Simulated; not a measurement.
RbBr and a denser form

These are results of DFT PBE, scalar-relativistic, plane waves, PAW, not measurements. All cells share a 420 eV cutoff and Γ-centred k meshes spaced at most about 0.3 Å⁻¹ (2π included). No spin polarisation.

Temperature and zero-point effects are left out. All cells are relaxed at this level.

| form | space group | conventional cell | V (Å³/atom) | E over A (meV/atom) |
| --- | --- | --- | --- | --- |
| A | Fm-3m (No. 225) | a = 7.017 Å | 43.19 | 0 |
| B | Pm-3m (No. 221) | a = 4.195 Å | 36.92 | 55 |

Problem. Estimate the pressure at which B overtakes A in enthalpy, neglecting compression.

Solution. With H = E + PV and fixed volumes, the enthalpies cross at P = ΔE/(V_A − V) for a denser form of volume V). For B: 0.055 eV / 6.27 Å³ = 0.0088 eV/Å³ = 1.4 GPa. (1 eV/Å³ = 160.2 GPa.) The more open form is usually the softer one, so ΔV shrinks under load and the true crossing tends to lie higher; dense phases that weren't computed may step in before it.

Problem. How much more entropy per atom would B need to be favoured over A at 300 K and zero pressure?

Solution. ΔS = ΔE/T = 0.055 eV / 300 K, and with k_B = 8.617×10⁻⁵ eV/K that is 2.1 k_B per atom. Vibrational entropies of polymorphs differ by a few tenths of k_B per atom as a rule, so this is out of reach.

Origin: A, reached from a cell as deposited in COD, among other starts; B, reached from a Materials Project cell, among other starts.
